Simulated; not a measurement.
**Notes on NiO$_{2}$**

```xyz
3
Lattice="0.0000 2.8111 0.0000 2.4351 -1.4056 0.0000 -1.6056 0.0000 -4.5205" Properties=species:S:1:pos:R:3 pbc="T T T"
Ni    0.0000    0.0000    0.0000
O     0.0413    0.0000   -3.4763
O     0.7882    1.4056   -1.0442
```

Single point with PBE, no spin polarisation. Cutoff 420 eV, PAW datasets, 10×10×5 Γ-centred k mesh, fermi-dirac filling (width 0.076 eV).

Problem. Is there a gap, and of what kind?

Solution. The gap is 0.86 eV, indirect (the least direct gap found is 0.99 eV).

Problem. Describe some of the short contacts.

Solution. Ni–O at 1.92 Å: least valence density 0.73 e/Å³ and ELF 0.29 there. Both are smooth PAW fields, read partly inside the augmentation spheres.

Problem. Is the cell too large or too small?

Solution. The pressure is -9.5 GPa (compression positive), so with the atoms held at these fractions the cell would first shrink; the forces are large, so a full relaxation may end otherwise. The principal stresses -15.2, -7.0, -6.3 GPa differ, so its shape would change too.

Problem. What is the formation energy?

Solution. -0.63 eV an atom against the elements' usual phases (free molecules for gases, crystals otherwise, with no correction for O₂ or N₂), so it is bound against them; other compounds may still compete. Relaxing would lower it.

Problem. Which atom feels the largest force, and which way?

Solution. The largest is on O2 (and as large on other atoms): 1.74 eV/Å, components (-0.22, 0.00, -1.72). It makes 61° with the line to a nearest neighbour, Ni1 at 1.92 Å.

Origin: a database entry at a rescaled volume. Caveats: no spin polarisation, so a magnetic state may lie lower; atoms or cell far from equilibrium.

Cost: the run behind this (3 atoms in its input) took 24 s of wall time on one thread (processor not recorded). The program was a development build.
